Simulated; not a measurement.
The cell is a 14-atom cell of MgIn2O4 (Fd-3m) from a materials database; cell and atoms were relaxed with r2SCAN. It is cubic, Fd-3m (No. 227); conventional cell a = 8.944 Å, 12.78 Å³ an atom. Around Mg lie 4 O at 2.03 Å; around In lie 6 O at 2.18 Å; around O lie 1 Mg at 2.03 Å and 3 In at 2.18 Å.

```cif
data_structure
_symmetry_space_group_name_H-M 'Fd-3m:1'
_symmetry_Int_Tables_number 227
_cell_length_a 8.9442
_cell_length_b 8.9442
_cell_length_c 8.9442
_cell_angle_alpha 90.000
_cell_angle_beta 90.000
_cell_angle_gamma 90.000
_cell_volume 715.51
loop_
_atom_site_label
_atom_site_type_symbol
_atom_site_symmetry_multiplicity
_atom_site_Wyckoff_symbol
_atom_site_fract_x
_atom_site_fract_y
_atom_site_fract_z
_atom_site_occupancy
Mg1 Mg 8 a 0.25000 0.25000 0.25000 1
In1 In 16 d 0.12500 0.87500 0.37500 1
O1 O 32 e 0.36891 0.86891 0.36891 1
```

4 runs of a plane-wave code on this cell differ in the functional (and in the settings that go with it). Levels are in eV from each run's valence top; v1 is the last filled band, c1 the first empty one.

Run A, mean stress -0.9 GPa (compression positive):
```tsv
point	v4	v3	v2	v1	c1	c2
Γ	-0.07	0.00	0.00	0.00	4.25	8.17
X	-0.48	-0.48	-0.12	-0.12	7.63	7.63
U	-0.72	-0.58	-0.34	-0.10	7.60	7.89
```

Run B, mean stress 0.0 GPa (compression positive):
```tsv
point	v4	v3	v2	v1	c1	c2
Γ	-0.07	0.00	0.00	0.00	2.60	6.36
X	-0.46	-0.46	-0.11	-0.11	5.78	5.78
U	-0.68	-0.55	-0.33	-0.10	5.75	6.04
```

Run C, mean stress +5.5 GPa (compression positive):
```tsv
point	v4	v3	v2	v1	c1	c2
Γ	-0.06	0.00	0.00	0.00	2.04	5.68
X	-0.45	-0.45	-0.11	-0.11	5.17	5.17
U	-0.67	-0.54	-0.32	-0.10	5.13	5.40
```

Run D, mean stress -0.9 GPa (compression positive):
```tsv
point	v4	v3	v2	v1	c1	c2
Γ	-0.07	0.00	0.00	0.00	3.54	7.42
X	-0.48	-0.48	-0.12	-0.12	6.86	6.86
U	-0.71	-0.57	-0.34	-0.10	6.84	7.13
```

Problem. Match the runs to PBE, r2SCAN, HSE06, PBE0.

Solution. A is PBE0, B is r2SCAN, C is PBE, D is HSE06. In order of the gap: PBE 2.04, r2SCAN 2.60, HSE06 3.54, PBE0 4.25 eV. The stress vanishes for r2SCAN, which relaxed the cell.

The values are computed, spin-unpolarised, and not measurements.

No spin-orbit coupling is included; it can move band edges with weight on the heavy atoms by tenths of an eV.

The stress of a hybrid is loosely converged in these runs.

The meshes of the hybrids are coarse, so their gaps aren't converged to the digits shown.

Wall-clock times with 14 atoms in the input: r2SCAN single point, 5.9 s; PBE band structure, 6.6 s; PBE relaxation, 10 s; r2SCAN relaxation, 13 s; HSE06 single point, 74 s; PBE0 single point, 74 s. They ran on one NVIDIA H100 GPU, with 2 threads of AMD EPYC 7R13 (Zen 3). Each time covers all that its run computed. The hosts were shared, and the program was a development build.
